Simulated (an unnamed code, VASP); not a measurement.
# C (Fd-3m): VASP beside the unnamed code

One calculation is typed for both programs; each brings its own data sets. How far apart do they land? The cell is taken from a series of runs on this material, whose earlier steps may have relaxed, scaled, displaced or heated it; both programs get it as it stands.

Main program and level: unnamed code; plane waves, with VASP 6.6.1 beside it; PBE.

## 1. The structure

Symmetry: Fd-3m, No. 227, cubic system. The conventional cell has a = 3.572 Å, b = 3.572 Å, c = 3.572 Å, α = 90.00°, β = 90.00°, γ = 90.00°. C has 4 C at 1.55 Å nearest.

## 2. The unnamed code: single point, PBE

The unnamed code runs on its default PAW (the set named soft_2) files.

A single point takes one fixed geometry, so differences don't come from the geometry; what else differs is listed under the comparison.

input.yaml reads:

```yaml
crystal:
  lattice:
    - [3.571581755, 0.0, 0.0]
    - [0.0, 3.571581755, 0.0]
    - [0.0, 0.0, 3.571581755]
  atoms:
    - { symbol: C, position: [0.0, 0.0, 0.5] }
    - { symbol: C, position: [0.0, 0.5, 0.0] }
    - { symbol: C, position: [0.5, 0.0, 0.0] }
    - { symbol: C, position: [0.5, 0.5, 0.5] }
    - { symbol: C, position: [0.25, 0.25, 0.75] }
    - { symbol: C, position: [0.25, 0.75, 0.25] }
    - { symbol: C, position: [0.75, 0.25, 0.25] }
    - { symbol: C, position: [0.75, 0.75, 0.75] }
basis:
  ecutwfc: 420.0
  ecutrho_ratio: 4
  xc_grid: 2
  fft_grid_basis: typed
  precision: f64
kpoints:
  mp_grid: { grid: [2, 2, 2] }
  band_path: { path: [VBM, CBM], npoints: 1 }
hamiltonian:
  pseudopotentials: { kind: paw }
scf:
  max_iter: 120
  self_checks: high
  occupations: { method: fermi_dirac, width: 0.01 }
checkpoint:
  write: "../host.relax.run"
  compress: false
  write_wavefunctions: true
  write_every: 100000
```

Started as:

```console
$ dft run input.yaml --threads 2 --pin off --max-ram 3768MiB --backend cpu --events-out ev --progress --plain --runs-dir out
```

Numbers of over 12 decimals in the logs are rounded to 6 here.

The program printed:

```text
Engine: dft, x86_64-unknown-linux-gnu
Pseudopotentials: kind: paw
Pseudopotential: C, paw, valence charge 4, recommended cutoff 420 eV (normal), C.paw
Functional definition: PBE
  parameter kappa = 0.804
  parameter beta = 0.066725
  exchange = pbe_x(kappa = kappa, mu = beta*pi^2/3)
  correlation = pbe_c(beta = beta)
Crystal: 8 atoms, lattice volume = 45.560 Å³
Basis set: ecut = 420 eV, 895 PW (Γ), exchange–correlation on 48×48×48 points (8 copies of the dense FFT grid, shifted against one another)
Bands: 24, of which v1, the nominal top of the filled ones, is band 16 counted from 1 (15 counted from 0)
Symmetry: 192 space group operations
Space group: Fd-3m (ITA 227), of the structure as read, at distance tolerance 3.6e-5 Å
k-points: 4 of 8
Non-local potential: C, projectors of the file, l = 0: 2, l = 1: 2, l = 2: 1
PAW form: soft (Blöchl's): semilocal exchange-correlation on the pseudo side does not see the compensation charge
PAW one-centre angular grid: C, 110 points (default); XC on 64 Gauss nodes
Initial density: superposition of atomic densities (neutral atoms: chi_scale 0, normalization atom), corrected by the library's trained network
Initial wavefunctions: pseudopotential atomic-orbital guess
Functional: x = pbe(κ = 0.804, μ = 0.219515), c = pbe(β = 0.066725)
SCF iter   1: F=—  HF=-2005.739247 eV  |F-HF|=—  |Δ(HF+E_count)|=         —  Δρ=4.95e-3  dr2=8.01e-3  ethr=1.77e-3  ⟨swp⟩=5.2  Hψ=450  notcnv=0
preconditioner: auto → Resta (q_TF=auto, 2.572 Å⁻¹)  ε∞=4.2  [insulator: Δε(μ)=4.446 eV  Ē_g=17.327 eV  σ=0.010 eV  W_gap=1.00  n_scr=18 (ndim 8)  ℏωp=31.1 eV  f_vac=0.000  D(μ)=0.00/eV (n_scr^D=0)  ε∞_Penn≈4.2]
SCF iter   2: F=—  HF=-2005.736354 eV  |F-HF|=—  |Δ(HF+E_count)|=   2.89e-3  Δρ=2.69e-3  dr2=2.49e-3  ethr=2.50e-5  ⟨swp⟩=2.2  Hψ=174  notcnv=0  defer=10
SCF iter   3: F=—  HF=-2005.735464 eV  |F-HF|=—  |Δ(HF+E_count)|=   8.90e-4  Δρ=2.52e-4  dr2=9.12e-6  ethr=7.78e-6  ⟨swp⟩=2.2  Hψ=164  notcnv=0  defer=10
SCF iter   4: F=—  HF=-2005.735734 eV  |F-HF|=—  |Δ(HF+E_count)|=   2.70e-4  Δρ=5.15e-5  dr2=1.06e-6  ethr=2.85e-8  ⟨swp⟩=2.2  Hψ=133  notcnv=0  defer=10
iter 5 did not close the SCF: its close was put off for the readings that it lacked (scf_convergence_deferred on its scf_iter line)
SCF iter   5: F=-2005.735734 eV  HF=-2005.735734 eV  |F-HF|=1.33e-8  |Δ(HF+E_count)|=   5.64e-8  Δρ=4.68e-6  dr2=2.65e-9  ethr=3.31e-9  ⟨swp⟩=2.5  Hψ=155  notcnv=0  defer=10
SCF iter   6: F=-2005.735734 eV  HF=-2005.735734 eV  |F-HF|=1.03e-10  |Δ(HF+E_count)|=   1.44e-8  Δρ=3.26e-7  dr2=1.82e-11  ethr=8.27e-12  ⟨swp⟩=3.5  Hψ=332  notcnv=0
SCF 1 converged in 6 iterations: F = -2005.735734 eV  dr2 = 1.82e-11
  greatest PAW one-centre occupation: 0.639 electrons in one spin orbital (limit 2), on the C atom at site 7 (counted from 0), in its partial waves of l = 0
NSCF: frozen V_eff on 20 k-points
NSCF: frozen V_eff on 20 k-points
[...]
SCF converged after 6 iterations
Free energy (F): -2005.735734 eV
Harris-Foulkes:  -2005.735734 eV  (|F-HF|=1.03e-10)
Internal energy: -2005.735734 eV  (E = F + TS)
E sigma→0 (E₀):  -2005.735734 eV
Fermi energy:    15.494802 eV
--- Per-component energies (eV) ---
  E_band       = 139.075875
  E_kinetic    = 740.183315
  E_local      = -493.724676  (includes V_loc(G=0)·N_el)
  E_nonlocal   = 212.795369
  E_hartree    = 108.457211
  E_xc         = -389.392137
  E_vxc        = -483.380482  (∫ρ·V_xc dr)
  E_paw        = -794.096268  (= ΣΔE_a)
  E_vpaw       = -53.712123  (= ΣTr[D̂ρ^β])
  E_aug_tail   = 0.000074  (compensation charges beyond the density's cutoff)
  E_ewald      = -1389.958622
  E_smearing   = -0.000000  (= −TS)
  E_closure    = 0.000000  (closes the sum)
  Σ components = -2005.735734   (vs F -2005.735734, Δ=0.00e0)
--- Band table (eV) ---
  k-point 0: bands = [... 12 lower, 6.9954, 13.2868, 13.2868, 13.2868, 18.0226, 18.0226, 18.0226, 18.0226, ... 4 higher]
  k-point 1: bands = [... 12 lower, 9.1705, 9.1705, 9.1705, 9.1705, 17.7097, 17.7097, 23.4763, 23.4763, ... 4 higher]
  k-point 2: bands = [... 12 lower, 10.2772, 10.2772, 10.2772, 10.2772, 21.1823, 21.1823, 21.1823, 21.1823, ... 4 higher]
  k-point 3: bands = [... 12 lower, 10.4863, 10.4863, 10.4863, 10.4863, 21.7242, 21.7242, 21.7242, 21.7242, ... 4 higher]
```

Elapsed: 1.8 s, on 2 threads of Intel Xeon Platinum 8259CL at 2.50GHz (Skylake/Cascade Lake), shared host; peak memory 0.31 GiB.

## 3. VASP: single point, PBE

The same cell, functional, mesh and smearing now go to VASP, with its own data sets.

Lines of VASP's logs that name or quote its potential files are left out.

INCAR reads:

```
SYSTEM = C
PREC = Accurate
ENCUT = 520
EDIFF = 1E-06
NELM = 120
ISMEAR = -1
SIGMA = 0.01
LREAL = .FALSE.
ALGO = Normal
GGA = PE
NBANDS = 24
LORBIT = 11
LWAVE = .FALSE.
LCHARG = .FALSE.
ISIF = 2
LASPH = .TRUE.
GGA_COMPAT = .FALSE.
EFERMI = MIDGAP
KPAR = 4
```

POSCAR reads:

```
C
1.0
    3.5715817550      0.0000000000      0.0000000000
    0.0000000000      3.5715817550      0.0000000000
    0.0000000000      0.0000000000      3.5715817550
C
8
Direct
    0.0000000000      0.0000000000      0.5000000000
    0.0000000000      0.5000000000      0.0000000000
    0.5000000000      0.0000000000      0.0000000000
    0.5000000000      0.5000000000      0.5000000000
    0.2500000000      0.2500000000      0.7500000000
    0.2500000000      0.7500000000      0.2500000000
    0.7500000000      0.2500000000      0.2500000000
    0.7500000000      0.7500000000      0.7500000000
```

KPOINTS reads:

```
Automatic mesh
0
Gamma
2 2 2
0 0 0
```

PAW data sets: C (PBE family, release 64).

Started as:

```console
$ mpirun -np 8 vasp_std
```

The program printed:

```text
[banner, memory and clock lines left out]
running    8 mpi-ranks, on    1 nodes
 distrk:  each k-point on    2 cores,    4 groups
 distr:  one band on    1 cores,    2 groups

 POSCAR found type information on POSCAR C
 POSCAR found :  1 types and       8 ions
|                                                                             |
|           W    W    AA    RRRRR   N    N  II  N    N   GGGG   !!!           |
|           W    W   A  A   R    R  NN   N  II  NN   N  G    G  !!!           |
|           W    W  A    A  R    R  N N  N  II  N N  N  G       !!!           |
|           W WW W  AAAAAA  RRRRR   N  N N  II  N  N N  G  GGG   !            |
|           WW  WW  A    A  R   R   N   NN  II  N   NN  G    G                |
|           W    W  A    A  R    R  N    N  II  N    N   GGGG   !!!           |
|                                                                             |
|     For optimal performance we recommend to set                             |
|       NCORE = 2 up to number-of-cores-per-socket                            |
|     NCORE specifies how many cores store one orbital (NPAR=cpu/NCORE).      |
|     This setting can greatly improve the performance of VASP for DFT.       |
|     The default, NCORE=1 might be grossly inefficient on modern             |
|     multi-core architectures or massively parallel machines. Do your        |
|     Unfortunately you need to use the default for GW and RPA                |
|     calculations (for HF NCORE is supported but not extensively tested      |
|     yet).                                                                   |
|                                                                             |

 LDA part: xc-table for (Slater+PW92), standard interpolation
 POSCAR, INCAR and KPOINTS ok, starting setup
 FFT: planning ... GRIDC
 FFT: planning ... GRID_SOFT
 FFT: planning ... GRID
 WAVECAR not read
 entering main loop
       N       E                     dE             d eps       ncg     rms          rms(c)
DAV:   1     0.760727280043E+02    0.76073E+02   -0.17426E+04   192   0.132E+03
DAV:   2    -0.698529088949E+02   -0.14593E+03   -0.13560E+03   272   0.235E+02
DAV:   3    -0.746259248858E+02   -0.47730E+01   -0.47451E+01   232   0.394E+01
DAV:   4    -0.746737760533E+02   -0.47851E-01   -0.47797E-01   248   0.427E+00
DAV:   5    -0.746745223625E+02   -0.74631E-03   -0.74546E-03   240   0.516E-01    0.112E+01
DAV:   6    -0.726833350358E+02    0.19912E+01   -0.13237E+00   224   0.654E+00    0.674E+00
DAV:   7    -0.720053674379E+02    0.67797E+00   -0.15559E+00   224   0.733E+00    0.152E+00
DAV:   8    -0.720127801756E+02   -0.74127E-02   -0.35375E-02   240   0.104E+00    0.839E-02
DAV:   9    -0.720129317919E+02   -0.15162E-03   -0.47149E-04   240   0.138E-01    0.374E-02
DAV:  10    -0.720130235995E+02   -0.91808E-04   -0.87569E-05   240   0.699E-02    0.411E-03
DAV:  11    -0.720130228659E+02    0.73362E-06   -0.14867E-06   200   0.754E-03
   1 F= -.72013023E+02 E0= -.72013023E+02  d E =0.000000E+00
```

Parts of OUTCAR (step 3):

```text
ion  position               nearest neighbor table
   1  0.000  0.000  0.500-   5 1.55   6 1.55   7 1.55   8 1.55
   2  0.000  0.500  0.000-   5 1.55   6 1.55   7 1.55   8 1.55
   3  0.500  0.000  0.000-   5 1.55   6 1.55   7 1.55   8 1.55
   4  0.500  0.500  0.500-   5 1.55   6 1.55   7 1.55   8 1.55
   5  0.250  0.250  0.750-   1 1.55   2 1.55   3 1.55   4 1.55
   6  0.250  0.750  0.250-   1 1.55   2 1.55   3 1.55   4 1.55
   7  0.750  0.250  0.250-   1 1.55   2 1.55   3 1.55   4 1.55
   8  0.750  0.750  0.750-   1 1.55   2 1.55   3 1.55   4 1.55

  LATTYP: Found a simple cubic cell.
 ALAT       =     3.5715817550

 Subroutine GETGRP returns: Found 48 space group operations
 (whereof 24 operations were pure point group operations)

The static configuration has the point symmetry T_d .
 The point group associated with its full space group is O_h .

 Found      4 irreducible k-points:

   k-points           NKPTS =      4   k-points in BZ     NKDIM =      4   number of bands    NBANDS=     24

   dimension x,y,z NGX =    28 NGY =   28 NGZ =   28
   dimension x,y,z NGXF=    56 NGYF=   56 NGZF=   56

   ENCUT  =  520.0 eV  38.22 Ry    6.18 a.u.   6.64  6.64  6.64*2*pi/ulx,y,z

   NELECT =      32.0000    total number of electrons

 k-points in reciprocal lattice and weights: Automatic mesh
   0.00000000  0.00000000  0.00000000       0.125
   0.50000000  0.00000000  0.00000000       0.375
   0.50000000  0.50000000  0.00000000       0.375
   0.50000000  0.50000000  0.50000000       0.125

 average (electrostatic) potential at core
       1 -45.3636       2 -45.3636       3 -45.3636       4 -45.3636       5 -45.3636
       6 -45.3636       7 -45.3636       8 -45.3636

 E-fermi :  11.9234

 k-point     1 :       0.0000    0.0000    0.0000
  band No.  band energies     occupation
    ...
     12       3.4324      2.00000
     13       3.4324      2.00000
     14       9.7149      2.00000
     15       9.7149      2.00000
     16       9.7149      2.00000
     17      14.4425      0.00000
     18      14.4425      0.00000
     19      14.4425      0.00000
     20      14.4425      0.00000
     21      14.4425      0.00000
    ...

 k-point     2 :       0.5000    0.0000    0.0000
  band No.  band energies     occupation
    ...
     12       5.2009      2.00000
     13       5.6029      2.00000
     14       5.6029      2.00000
     15       5.6029      2.00000
     16       5.6029      2.00000
     17      14.1319      0.00000
     18      14.1319      0.00000
     19      19.9138      0.00000
     20      19.9138      0.00000
     21      20.3030      0.00000
    ...

 k-point     3 :       0.5000    0.5000    0.0000
  band No.  band energies     occupation
    ...
     12       2.1228      2.00000
     13       6.7107      2.00000
     14       6.7107      2.00000
     15       6.7107      2.00000
     16       6.7107      2.00000
     17      17.6083      0.00000
     18      17.6083      0.00000
     19      17.6083      0.00000
     20      17.6083      0.00000
     21      19.6872      0.00000
    ...

  Total        0.8780553      0.8780553      0.8780553      0.0000000     -0.0000000      0.0000000
  in kB       30.8781055     30.8781055     30.8781055      0.0000000     -0.0000000      0.0000000
  external PRESSURE =      30.8781055 kB  Pullay stress =       0.0000000 kB

  energy-cutoff  :      520.00
  volume of cell :       45.56
      direct lattice vectors                 reciprocal lattice vectors
     3.571581755  0.000000000  0.000000000     0.279987991  0.000000000  0.000000000
     0.000000000  3.571581755  0.000000000     0.000000000  0.279987991  0.000000000
     0.000000000  0.000000000  3.571581755     0.000000000  0.000000000  0.279987991

 POSITION                                       TOTAL-FORCE (eV/Angst)
 -----------------------------------------------------------------------------------
      0.00000      0.00000      1.78579         0.000000     -0.000000      0.000000
      0.00000      1.78579      0.00000         0.000000     -0.000000      0.000000
      1.78579      0.00000      0.00000         0.000000     -0.000000      0.000000
      1.78579      1.78579      1.78579         0.000000     -0.000000      0.000000
      0.89290      0.89290      2.67869        -0.000000      0.000000     -0.000000
      0.89290      2.67869      0.89290        -0.000000      0.000000     -0.000000
      2.67869      0.89290      0.89290        -0.000000      0.000000     -0.000000
      2.67869      2.67869      2.67869        -0.000000      0.000000     -0.000000
 -----------------------------------------------------------------------------------
    total drift:                                0.000000      0.000000     -0.000000

  FREE ENERGIE OF THE ION-ELECTRON SYSTEM (eV)
  ---------------------------------------------------
  free  energy   TOTEN  =       -72.0130228659 eV

  energy  without entropy=      -72.0130228659  energy(sigma->0) =      -72.01302287

 total charge
# of ion       s       p       d       tot
------------------------------------------
    1        0.822   1.757   0.000   2.579
    2        0.822   1.757   0.000   2.579
    3        0.822   1.757   0.000   2.579
    4        0.822   1.757   0.000   2.579
    5        0.822   1.757   0.000   2.579
    6        0.822   1.757   0.000   2.579
    7        0.822   1.757   0.000   2.579
    8        0.822   1.757   0.000   2.579
--------------------------------------------------
tot          6.576  14.052   0.000  20.628

[... 1 further part left out ...]
```

The run ends at a pressure of 3.09 GPa.

## 4. Differences

Known differences besides the potentials themselves: the cutoff is 420 eV in the unnamed code and 520 eV in VASP. Total energies have different zeros and are not compared.

The two programs side by side:

| quantity | unnamed code | VASP | difference |
| --- | --- | --- | --- |
| gap on the k mesh (eV) | 4.423 | 4.417 | +0.006 |

A gap on the mesh is an upper bound, since the band edges may lie between its points.

## 5. Outcome

| Item | Value |
| --- | --- |
| difference in gap on the k mesh (single point, PBE) | 0.0059 eV |

In words: The difference in gap on the k mesh is 0.0059 eV (single point, PBE), within the 0.08 eV picked in this series as the mark of a large difference. How closely two codes agree says nothing of how well the functional describes the real material.

[Lines on the potential files, build, host, timing and source positions are cut from VASP's logs without a mark.]

[Logs are printed without paths, hosts, clocks, repeated set-up lines and the standing remarks that a program may print on its own settings, such as how far it seeks lower states.]

[Hosts, paths, dates, database ids (printed as entryN), source tags and the programs' standing remarks are cut or masked in the printed files.]

[VASP runs that did not converge can be left out without a line of their own.]
